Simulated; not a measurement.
**AlN: the effect of functional**

AlN:

```xyz
2
Lattice="0.0000 2.0480 2.0480 2.0480 0.0000 2.0480 2.0480 2.0480 0.0000" Properties=species:S:1:pos:R:3 pbc="T T T"
Al    2.0480    2.0480    2.0480
N     0.0000    0.0000    0.0000
```

Measurements of this composition are mostly on another form, of space group No. 186.

The cell isn't the ideal one: volume scaled by 1.02.

Alike in all runs:

| Property | Result |
| --- | --- |
| Program | unnamed code |
| Task | single point |
| Potentials or basis | all-electron LAPW, scalar-relativistic |
| Cutoff | 317 eV (chosen from the basis error) |
| Basis error allowed | 0.001 eV/atom |
| k mesh | 11 × 11 × 11 |
| Occupations | fermi-dirac, width 0.05 eV |
| Spin | no spin polarisation |

| functional | gap on the mesh (eV) | pressure (GPa) |
| --- | --- | --- |
| LDA | 4.22 | -15.3 |
| PBEsol | 4.32 | -9.1 |
| r2SCAN | ? | ? |

Task: What does the run with functional r2SCAN give?

Result: gap on the mesh 5.23 eV; pressure -10.7 GPa.

Caveats: an odd mesh through Γ misses points on the zone boundary, where band edges often lie.

Wall-clock times with 2 atoms in the input: PBEsol single point, 2.8 s; LDA single point, 3 s; r2SCAN single point, 3.7 s. They ran on one thread of Intel Xeon 6975P-C (Granite Rapids). This isn't a like-for-like benchmark. The hosts were shared, so the times are rough. The program was a development build.
